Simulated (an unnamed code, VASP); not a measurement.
# Two plane-wave programs on Cs2AgBiBr6

INCAR

```
SYSTEM = Cs2AgBiBr6
PREC = Accurate
ENCUT = 600
EDIFF = 1E-6
ISMEAR = -1
SIGMA = 0.05
LREAL = .False.
LASPH = .True.
NELM = 60
ALGO = Fast
ISIF = 3
LWAVE = .False.
LCHARG = .False.
GGA = B5
ALDAX = 1.0
AGGAX = 1.0
AGGAC = 1.0
ALDAC = 0.0
IBRION = 2
NSW = 40
EDIFFG = -0.005
```

Contents of KPOINTS:

```
Automatic mesh
0
Gamma
  3 3 3
  0 0 0
```

POSCAR

```
Cs2AgBiBr6
1.0
    0.0000000000      5.6161000000      5.6161000000
    5.6161000000      0.0000000000      5.6161000000
    5.6161000000      5.6161000000      0.0000000000
Bi Cs Ag Br
1 2 1 6
Direct
    0.0000000000      0.0000000000      0.0000000000
    0.7500000000      0.7500000000      0.7500000000
    0.2500000000      0.2500000000      0.2500000000
    0.5000000000      0.5000000000      0.5000000000
    0.7494500000      0.7494500000      0.2505500000
    0.2505500000      0.2505500000      0.7494500000
    0.7494500000      0.2505500000      0.2505500000
    0.7494500000      0.2505500000      0.7494500000
    0.2505500000      0.7494500000      0.7494500000
    0.2505500000      0.7494500000      0.2505500000
```

Contents of input.yaml:

```yaml
crystal:
  lattice:
    - [0.0, 5.6161, 5.6161]
    - [5.6161, 0.0, 5.6161]
    - [5.6161, 5.6161, 0.0]
  atoms:
    - { symbol: Bi, position: [0.0, 0.0, 0.0] }
    - { symbol: Cs, position: [0.75, 0.75, 0.75] }
    - { symbol: Cs, position: [0.25, 0.25, 0.25] }
    - { symbol: Ag, position: [0.5, 0.5, 0.5] }
    - { symbol: Br, position: [0.74945, 0.74945, 0.25055] }
    - { symbol: Br, position: [0.25055, 0.25055, 0.74945] }
    - { symbol: Br, position: [0.74945, 0.25055, 0.25055] }
    - { symbol: Br, position: [0.74945, 0.25055, 0.74945] }
    - { symbol: Br, position: [0.25055, 0.74945, 0.74945] }
    - { symbol: Br, position: [0.25055, 0.74945, 0.25055] }
hamiltonian:
  xc: blyp
  pseudopotentials: { kind: paw }
kpoints:
  mp_grid: { grid: [3, 3, 3] }
scf:
  occupations: { method: fermi_dirac, width: 0.05 }
output:
  forces: true
  stress: true
  eigenvalues: true
relax:
  f_tol: 0.01
  max_steps: 40
  cell: { stress_tol: 0.05 }
```

Alike in both runs: task relaxation of cell and atoms; functional BLYP; k mesh 3 × 3 × 3; occupations fermi-dirac, width 0.05 eV; no spin polarisation.

|  | VASP | unnamed code |
| --- | --- | --- |
| version | VASP 6.6.1 | unnamed code |
| potentials or method | VASP PAW PBE potentials, release 64 (Bi_d, Cs_sv, Ag, Br) | unnamed-code PAW |
| plane-wave cutoff (eV) | 600 | 420 |
| valence electrons in the cell | 86 | 94 |

VASP gave:

* gap on the k mesh at the Fermi level, each at its own relaxed structure (eV): 1.94
* relaxed volume (Å³/atom): 40.85
* relaxed cell length with the largest relative difference (Å): 8.328
* energy change over the relaxation (meV/atom): -55

Q: What did the unnamed code give for the same quantities?

A: gap on the k mesh at the Fermi level, each at its own relaxed structure (eV): 1.94; relaxed volume (Å³/atom): 40.73; relaxed cell length with the largest relative difference (Å): 8.321; energy change over the relaxation (meV/atom): -53.

The two sets of potentials don't hold the same shells in valence.

Caveats: spin-orbit coupling is left out, which as a rule narrows the gap of such compounds by several tenths of an eV; the volume moved by over 15 % (VASP); the PAW data sets were made with another functional, which shifts forces and pressure a little (VASP); an odd mesh through Γ misses points on the zone boundary, where band edges often lie (VASP); odd divisions of the mesh miss points on the zone boundary, where band edges often lie, so the gap on the mesh can be too wide (unnamed code); the plane-wave basis is chosen anew once the cell has moved, so the energies of steps on either side of that aren't comparable (unnamed code); the PAW data sets come from PBE, with cores solved anew for the run's functional, which leaves a small shift of forces and pressure (unnamed code). Zero-point motion and thermal expansion aren't in these numbers. BLYP gives volumes clearly too large for solids.

Time and hardware:

|  | VASP | unnamed code |
| --- | --- | --- |
| wall time | not given | 11 s |
| run on | 1 core | 4 threads |
| processor | Intel Xeon 6975P-C (Granite Rapids) | Arm Neoverse V2 |
| launch command | `mpirun -np 1 vasp_std > vasp.out` | `dft run input.yaml --threads 4 --pin off --max-ram 11264MiB --backend cpu --events-out ev --progress --plain --runs-dir out` |

Each time is that of a single run on a shared host, so it is rough. The unnamed code's time covers its whole relaxation, of 5 steps. The unnamed code was a development build. These times show the scale of the cost.
